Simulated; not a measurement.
# TaRu under changes of volume

One of the cells (16.185 Å³/atom); the others are scaled copies at fixed shape and fractional positions:

```
Ta Ru
1.0
     3.18700    0.00000    0.00000
     0.00000    3.18700    0.00000
     0.00000    0.00000    3.18700
Ta Ru
1 1
Cartesian
  1.5935 1.5935 1.5935
  0.0000 0.0000 0.0000
```

- Program: an electronic-structure code
- Functional: r2SCAN
- Potentials or basis: all-electron LAPW, scalar-relativistic
- Cutoff: 271 eV (chosen from the basis error)
- Basis error allowed: 0.001 eV/atom
- k mesh: 8 × 8 × 8
- Occupations: fermi-dirac, width 0.05 eV
- Spin: no spin polarisation

```csv
volume (Å³/atom),energy over the lowest point (meV/atom),pressure (GPa)
15.214,12.98,9.4
15.538,?,?
15.861,0.00,-2.3
16.185,10.06,-7.3
16.509,29.60,-11.7
16.833,57.62,-15.7
17.156,93.23,-19.3
```

Task: What does the run at 15.538 Å³/atom give?

Result: Energy over the lowest point 0.57 meV/atom; pressure 3.2 GPa.

Worked out: A Birch-Murnaghan fit of order 3 (a polynomial in V^(-2/3)) to the other rows has its minimum at 15.71 Å³/atom with B0 = V·E''(V) = 267 GPa and B' = 4.3. It gives 0.58 meV/atom at 15.538 Å³/atom, against the run's 0.57, and -dE/dV = 3.1 GPa, against 3.2.

Energies are extrapolated to zero smearing.

The runs don't all hold the same shells in valence.

Run times: 7 timed runs behind this (r2SCAN single point; inputs of 2 atoms) took 16 to 19 s of wall time each (median 18 s), on one thread of Arm Neoverse V2. Launch command: `dft run input.yaml --threads 1 --pin off --max-ram 3072MiB --backend cpu --events-out ev --progress --plain --runs-dir out`. The hosts were shared, so the times are rough. The program was a development build.
